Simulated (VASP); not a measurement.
# Settings for SiO₂: energy difference of two geometries

SiO₂, P3_121 (no. 152), 9 atoms in the cell. SCAN, energy difference of two geometries; PAW potentials Si, O (PBE set). VASP 6.6.1.

Wanted: energy difference within 0.125 meV/atom.

What the run is for: energy difference; Second geometry: volume scaled by 0.94.

Caution: the series after EDIFF ran at its loose choice, so their scatter is partly unfinished convergence.

The series start from Plane-wave cutoff (eV): 520; k-point mesh: 5 × 5 × 4; Precision mode (PREC): Accurate; Electronic threshold (eV): 1e-6; Aspherical gradient terms in the spheres (LASPH): yes; Electronic algorithm: ALGO=Normal. Each series keeps the choices made before it, and each single choice may use up half of a tolerance. Times cover all steps of a run.

## Plane-wave cutoff (eV)

| Plane-wave cutoff (eV) | Energy difference (meV/atom) | Time (s) |
|---|---|---|
| 320 | 22.55 | 60 |
| 400 | 27.18 | 63 |
| 460 | 27.90 | 87 |
| 520 | 27.95 | 111 |
| 600 | 27.53 | 127 |
| 700 | 27.16 | 157 |
| 840 (reference) | 27.15 | 222 |

Chosen: 700, the loosest value from which every tighter one stays within half of the tolerance.

## k-point mesh

| k-point mesh | Energy difference (meV/atom) | Time (s) |
|---|---|---|
| 2 × 2 × 2 | 27.08 | 44 |
| 3 × 3 × 2 | 27.17 | 60 |
| 4 × 4 × 3 | 27.16 | 89 |
| 4 × 4 × 4 | 27.18 | 127 |
| 5 × 5 × 4 | 27.16 | 157 |
| 7 × 7 × 5 | 27.16 | 206 |
| 8 × 8 × 7 | 27.17 | 320 |
| 10 × 10 × 8 (reference) | 27.17 | 512 |

Chosen: 3 × 3 × 2.

## Precision mode (PREC)

| Precision mode (PREC) | Energy difference (meV/atom) | Time (s) |
|---|---|---|
| SingleN | 27.76 | 32 |
| Normal | 27.13 | 32 |
| Accurate (reference) | 27.17 | 60 |

Chosen: Normal.

## Electronic threshold (eV)

| Electronic threshold (eV) | Energy difference (meV/atom) | Time (s) |
|---|---|---|
| 0.001 | 27.58 | 20 |
| 0.0001 | 27.13 | 26 |
| 1e-5 | 27.13 | 28 |
| 1e-6 | 27.13 | 32 |
| 1e-7 (reference) | 27.13 | 34 |

Chosen: 0.0001.

## Aspherical gradient terms in the spheres (LASPH)

| Aspherical gradient terms in the spheres (LASPH) | Energy difference (meV/atom) | Time (s) |
|---|---|---|
| yes | 27.13 | 26 |
| no | 25.39 | 20 |

Chosen: yes; no other choice that stays within half of the tolerance saves 30 % of the time.

## Electronic algorithm

| Electronic algorithm | Energy difference (meV/atom) | Time (s) |
|---|---|---|
| ALGO=Normal | 27.13 | 26 |
| ALGO=Fast | 27.03 | 36 |
| ALGO=VeryFast | 27.13 | 35 |
| ALGO=All ISEARCH=1 | 27.13 | 26 |
| ALGO=All ISEARCH=0 | 27.13 | 27 |
| ALGO=Damped TIME=0.4 | 27.13 | 28 |
| ALGO=Damped TIME=0.1 | 27.13 | 38 |
| ALGO=Old Fast | 27.14 | 29 |

Chosen: ALGO=Normal.

All of these runs have EDIFF = 0.0001, as chosen above, so part of the differences may be unfinished self-consistency or another electronic state.

## All choices together

| Input | Energy difference (meV/atom) | Time (s) |
|---|---|---|
| the program's defaults (naive) | 27.44 | 9.0 |
| chosen settings | 27.13 | 26 |
| reference settings throughout | 27.15 | 770 |

The tolerance is met.

## The input

INCAR:
```
SYSTEM = SiO2
  ALGO = Normal
  EDIFF = 1E-4
  EFERMI = MIDGAP
  ENCUT = 700
  GGA_COMPAT = .False.
  ISIF = 2
  ISMEAR = 0
  KPAR = 2
  LASPH = .True.
  LCHARG = .False.
  LMIXTAU = .True.
  LREAL = .False.
  LWAVE = .False.
  METAGGA = SCAN
  NELM = 120
  PREC = Normal
  SIGMA = 0.03
```

KPOINTS:
```
Automatic mesh
0
Gamma
  3 3 2
  0 0 0
```

POSCAR.step1:
```
SiO2
1.0
    4.9149661767      0.0000000000      0.0000000000
   -2.4574830884      4.2564855678      0.0000000000
    0.0000000000      0.0000000000      5.4313011400
Si O
3 6
Direct
    0.4689114100      0.0000000000      0.3333333333
    0.0000000000      0.4689114100      0.6666666667
    0.5310885900      0.5310885900      0.0000000000
    0.8558288200      0.5866057100      0.8817756867
    0.7307768900      0.1441711800      0.5484423533
    0.4133942900      0.2692231100      0.2151090200
    0.1441711800      0.7307768900      0.4515576467
    0.5866057100      0.8558288200      0.1182243133
    0.2692231100      0.4133942900      0.7848909800
```

POSCAR.step2:
```
SiO2
1.0
    4.8146325915      0.0000000000      0.0000000000
   -2.4073162958      4.1695941342      0.0000000000
    0.0000000000      0.0000000000      5.3204271490
Si O
3 6
Direct
    0.4689114100      0.0000000000      0.3333333333
    0.0000000000      0.4689114100      0.6666666667
    0.5310885900      0.5310885900      0.0000000000
    0.8558288200      0.5866057100      0.8817756867
    0.7307768900      0.1441711800      0.5484423533
    0.4133942900      0.2692231100      0.2151090200
    0.1441711800      0.7307768900      0.4515576467
    0.5866057100      0.8558288200      0.1182243133
    0.2692231100      0.4133942900      0.7848909800
```

Commands (each step's output is kept before the next begins):
```
cat potpaw_PBE.64/Si/POTCAR potpaw_PBE.64/O/POTCAR > POTCAR
cp POSCAR.step1 POSCAR
mpirun -np 8 vasp_std > vasp.out
cp POSCAR.step2 POSCAR
mpirun -np 8 vasp_std > vasp.out
```

The chosen input took VASP 6.6.1 26 s on 8 cores (Intel Xeon 6975P-C (Granite Rapids)), a shared host.

## An input that fails: too few bands

VASP's message: The number of bands is not sufficient to hold all electrons. I am sorry, but this calculation does not make sense. If you want to calculate only selected states, you need to set either EFERMI or EREF. EREF specifies around which energy states are supposed to be calculated. I found NBANDS = 23, NELECT = ….

Changes against the starting input:
```
- NELM = 120
+ NELM = 97
+ NBANDS = 23
```
